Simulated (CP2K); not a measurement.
Crystal: PbO (Litharge).

```xyz
4
Lattice="3.9900 0.0000 0.0000 0.0000 3.9900 0.0000 0.0000 0.0000 5.0100" Properties=species:S:1:pos:R:3 pbc="T T T"
Pb    1.9950    0.0000    3.8076
Pb    0.0000    1.9950    1.2024
O     1.9950    1.9950    0.0000
O     0.0000    0.0000    0.0000
```

Base run:

```yaml
Program: CP2K 2026.2
Functional: PBE
Potentials_or_basis: GTH_SOC_POTENTIALS Pb GTH-PBE-q4, O GTH-PBE-q6; DZVP-MOLOPT-SR-GTH basis
Density_cutoff: 8163 eV
k_mesh: 7 × 7 × 6
Occupations: fermi-dirac, width 0.05 eV
Spin: spin-orbit coupling, no magnetisation
```

Its results: pressure 3.7 GPa; largest force 0.019 eV/Å.

Problem. The run is repeated on the same cell with these changes: functional from PBE to r2SCAN; density cutoff from 8163 eV to 12245 eV; cutoff of the grids from 600 Ry to 900 Ry. What comes out?

Solution. Pressure 2.0 GPa; largest force 0.236 eV/Å.

Caveats: the basis of atomic orbitals isn't converged, which shifts pressures, moduli and gaps; the potentials were made for another functional, which shifts forces and pressure (some runs).

Wall times with 4 atoms in the input: PBE band structure with spin-orbit coupling, 27 s; r2SCAN band structure with spin-orbit coupling, 65 s. They ran on one thread of Arm Neoverse V2. The times give a sense of scale, and aren't a controlled comparison. The hosts were shared, so the times are rough.
